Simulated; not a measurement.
**Rb2Pt3S4, a database entry at a rescaled volume**

```yaml
crystal:
  lattice:
    - [-3.17130, 5.37980, 0.00000]
    - [3.17130, 0.00000, 6.60068]
    - [3.17130, 5.37980, 0.00000]
  atoms:
    - { symbol: Rb, position: [0.34300, 0.68600, 0.65700] }
    - { symbol: Rb, position: [0.65700, 0.31400, 0.34300] }
    - { symbol: Pt, position: [0.00000, 0.00000, 0.00000] }
    - { symbol: S, position: [0.29000, 0.24000, 0.05000] }
    - { symbol: S, position: [0.95000, 0.24000, 0.71000] }
    - { symbol: S, position: [0.71000, 0.76000, 0.95000] }
    - { symbol: S, position: [0.05000, 0.76000, 0.29000] }
    - { symbol: Pt, position: [0.00000, 0.00000, 0.50000] }
    - { symbol: Pt, position: [0.50000, 0.00000, 0.00000] }
```

Level: r2SCAN, no spin polarisation; 500 eV; 5×5×5 Γ-centred mesh; fermi-dirac occupations (width 0.1 eV); the program, fixed geometry.

(1) Which orbitals make up the band edges?

(2) Is it stable against the elements?

(3) Describe some of the short contacts.

(4) Metal or insulator? Give the gap.

Origin: a database entry at a rescaled volume. Caveats: no spin-orbit coupling, which can shift this gap by tenths of an eV.

Results:

(1) Within 0.7 eV of the edges, the states project mainly on Pt d (64 %) and S p (30 %) below the gap and on S p (52 %) and Pt d (37 %) above it.

(2) -0.82 eV an atom against the elements' usual phases (free molecules for gases, crystals otherwise, with no correction for O₂ or N₂), so it is bound against them; other compounds may still compete. Relaxing would lower it.

(3) S–Pt at 2.40 Å: least valence density 0.62 e/Å³ and ELF 0.42 there. Rb–S at 3.47 Å: least valence density 0.06 e/Å³ and ELF 0.03 there, a closed-shell (ionic or weak) contact. Rb–Pt at 3.75 Å: least valence density 0.05 e/Å³ and ELF 0.03 there. Both are smooth PAW fields, read partly inside the augmentation spheres.

(4) The gap is 1.31 eV, indirect (the least direct gap found is 1.46 eV). A semilocal functional usually gives too small a gap.

Run time: the run behind this (9 atoms in its input) took 3 min (wall time) on one thread (processor not recorded). The program was a development build.
